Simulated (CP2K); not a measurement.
Runs of CP2K 2026.2 on Pb. Symmetry: Fm-3m, No. 225, cubic system. Conventional cell: a = 4.950 Å, b = 4.950 Å, c = 4.950 Å, α = 90.00°, β = 90.00°, γ = 90.00°. Pb (site symmetry m-3m) has 12 Pb at 3.50 Å as nearest neighbours. 

```csv
task,level,potentials or basis,cell,k mesh,smearing,EPS_DEFAULT,k points reduced by the point group,NGRIDS,basis sets,potentials,gap on the mesh (eV),pressure (GPa),relaxed volume (Å³/atom)
band structure,LDA,GTH_POTENTIALS Pb GTH-PADE-q4; TZVP-MOLOPT-PBE-GTH basis,as given,9 × 9 × 9,fermi-dirac 0.05 eV,1.0E-9,yes,5,Pb TZVP-MOLOPT-PBE-GTH-q4,Pb GTH-PADE-q4 of GTH_POTENTIALS,none,-3.2,-
band structure,PBEsol,POTENTIAL_UZH Pb GTH-PBE-q4; TZVP-MOLOPT-PBE-GTH basis,as given,9 × 9 × 9,fermi-dirac 0.05 eV,1.0E-10,yes,4,Pb TZVP-MOLOPT-PBE-GTH-q4,Pb GTH-PBE-q4 of POTENTIAL_UZH,none,2.5,-
single point,PBE,POTENTIAL_UZH Pb GTH-PBE-q4; TZVP-MOLOPT-PBE-GTH basis,as given,9 × 9 × 9,gaussian 0.027 eV,1.0E-10,yes,4,Pb TZVP-MOLOPT-PBE-GTH-q4,Pb GTH-PBE-q4 of POTENTIAL_UZH,none,(b),-
relaxation of cell and atoms,PBEsol+D3(BJ),POTENTIAL_UZH Pb GTH-PBE-q4; TZVP-MOLOPT-PBE-GTH basis,relaxed,9 × 9 × 9,fermi-dirac 0.05 eV,1.0E-10,-,4,Pb TZVP-MOLOPT-PBE-GTH-q4,Pb GTH-PBE-q4 of POTENTIAL_UZH,none,0.0,(a)
band structure,LDA,GTH_POTENTIALS Pb GTH-PADE-q4; TZVP-MOLOPT-PBE-GTH basis,as given,9 × 9 × 9,fermi-dirac 0.0259 eV,1.0E-9,yes,5,Pb TZVP-MOLOPT-PBE-GTH-q4,Pb GTH-PADE-q4 of GTH_POTENTIALS,none,-3.2,-
relaxation of cell and atoms,PBE,POTENTIAL_UZH Pb GTH-PBE-q4; TZVP-MOLOPT-PBE-GTH basis,relaxed,7 × 7 × 7,fermi-dirac 0.05 eV,1.0E-10,-,5,Pb TZVP-MOLOPT-PBE-GTH-q4,Pb GTH-PBE-q4 of POTENTIAL_UZH,none,0.0,32.83
band structure,r2SCAN,POTENTIAL_UZH Pb GTH-SCAN-q4; TZVP-MOLOPT-SCAN-GTH basis,as given,9 × 9 × 9,fermi-dirac 0.05 eV,1.0E-9,yes,5,Pb TZVP-MOLOPT-SCAN-GTH-q4,Pb GTH-SCAN-q4 of POTENTIAL_UZH,none,-0.3,-
```

Alike in all rows: no spin polarisation.

Estimate the missing entries.

(a) 30.35; (b) 3.3.

Caveats: the basis of atomic orbitals isn't converged, which shifts pressures, moduli and gaps; the potentials were made for another functional, which shifts forces and pressure (some runs); the printed path begins after the first move (some runs); pairwise dispersion overbinds metals, which lowers pressure and volume (some runs); the run breaks the cell's symmetry a little (some runs).

A k mesh can miss the band edges, and the runs leave out spin-orbit coupling on Pb.

A gap of «none» marks a metal or a gap under the smearing width.

Not every run made on this cell is shown here.

Wall times: LDA band structure (2 runs), 7.5 to 9.3 s each on 1 to 2 threads; PBEsol band structure, 9.2 s on one thread; PBE single point, 16 s on one thread; r2SCAN band structure, 17 s on one thread; PBE cell relaxation, 40 s on one thread; PBEsol+D3(BJ) cell relaxation, 53 s on one thread. They ran on various Arm Neoverse and Intel Xeon processors. Launch command of the longest: `OMP_NUM_THREADS=1 cp2k.psmp -i pb_vcrelax.inp -o pb_vcrelax.out`. The times give a sense of scale, and aren't a controlled comparison. The hosts were shared with other jobs.
